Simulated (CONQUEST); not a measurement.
A run of CONQUEST 1.3 is set up as follows.

File Conquest_input:

```
IO.Title TiSe2
IO.Coordinates coords.dat
IO.FractionalAtomicCoords T
IO.Iprint 2
IO.Iprint_init 1
General.NumberOfSpecies 2
General.PseudopotentialType hamann
AtomMove.TypeOfRun static
AtomMove.FullStress T
Grid.GridCutoff 100
DM.SolutionMethod diagon
Diag.MPMesh T
Diag.GammaCentred T
Diag.MPMeshX 6
Diag.MPMeshY 4
Diag.MPMeshZ 4
Diag.kT 0.00183747
minE.SCTolerance 1e-6
SC.MaxIters 100
IO.AtomChargeOutput T
%block ChemicalSpeciesLabel
1 78.960 Se
2 47.880 Ti
%endblock
```

coords.dat

```
    6.6820715767     0.0000000000     0.0000000000
    0.0000000000    11.3459156523     0.0000000000
    0.0000000000     0.0000000000    11.5736874714
6
  0.4977395000   0.7430040000   0.8395445000 1 T T T
  0.9977395000   0.7430040000   0.3395445000 1 T T T
  0.0049780000   0.2554240000   0.6671210000 1 T T T
  0.5049780000   0.2554240000   0.1671210000 1 T T T
  0.4797570000   0.0042980000   0.4985740000 2 T T T
  0.9797570000   0.0042980000   0.9985740000 2 T T T
```

Potentials or basis: PseudoDojo NC PBE, DZP, grid cutoff 100 Ha.

Run with:

```bash
$ Conquest
```

**Question.** Estimate the pressure.

**Answer.** 2.6 GPa.

**Question.** Estimate the Mulliken charges.

**Answer.** Se -0.21, -0.25; Ti +0.46 e.

**Question.** What does it give for the band gap on the k mesh?

**Answer.** None (metal or under the smearing width).

Stress tensor (GPa, compression positive):
```
 2.58 -0.58 -0.28
-0.58  3.50  0.78
-0.28  0.78  1.63
```

Caveat: the basis of atomic orbitals isn't converged, which shifts pressures, moduli and gaps.

Cost: the PBE single point behind this took 86 s on one thread of Intel Xeon 6975P-C (Granite Rapids). The host was shared, so the time is rough.
